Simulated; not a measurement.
**TiRh under changes of volume**

One of the cells (15.116 Å³/atom); the others are scaled copies at fixed shape and fractional positions:

```
Rh Ti
1.0
     3.11520    0.00000    0.00000
     0.00000    3.11520    0.00000
     0.00000    0.00000    3.11520
Rh Ti
1 1
Direct
  0.00000 0.00000 0.00000
  0.50000 0.50000 0.50000
```

The cell comes from a database or a generator and needn't be the stable form of this composition.

- Program: an electronic-structure code
- Functional: PBE
- Potentials or basis: all-electron LAPW, scalar-relativistic
- Cutoff: 283 eV (chosen from the basis error)
- Basis error allowed: 0.0005 eV/atom
- k mesh: 9 × 9 × 9
- Occupations: fermi-dirac, width 0.05 eV
- Spin: no spin polarisation

| volume (Å³/atom) | energy over the lowest point (meV/atom) | pressure (GPa) |
| --- | --- | --- |
| 14.209 | ? | ? |
| 14.511 | 11.48 | 7.3 |
| 14.813 | 1.86 | 3.0 |
| 15.116 | 0.00 | -0.9 |
| 15.418 | 5.10 | -4.4 |
| 15.720 | 16.43 | -7.5 |
| 16.023 | 33.34 | -10.3 |

Task: What does the run at 14.209 Å³/atom give?

Result: Energy over the lowest point 29.77 meV/atom; pressure 12.1 GPa.

Worked out: A Birch-Murnaghan fit of order 3 (a polynomial in V^(-2/3)) to the other rows has its minimum at 15.04 Å³/atom with B0 = V·E''(V) = 188 GPa and B' = 4.6. It gives 29.81 meV/atom at 14.209 Å³/atom, against the run's 29.77, and -dE/dV = 12.2 GPa, against 12.1.

Energies are extrapolated to zero smearing.

Timing: 7 timed runs behind this (PBE single point; inputs of 2 atoms) needed 10 to 12 s of wall time each (median 10 s), on one thread of Arm Neoverse V1. Launch command: `dft run input.yaml --threads 1 --pin off --max-ram 3072MiB --backend cpu --events-out ev --progress --plain --runs-dir out`. The hosts were shared, so the times are rough. The program was a development build.
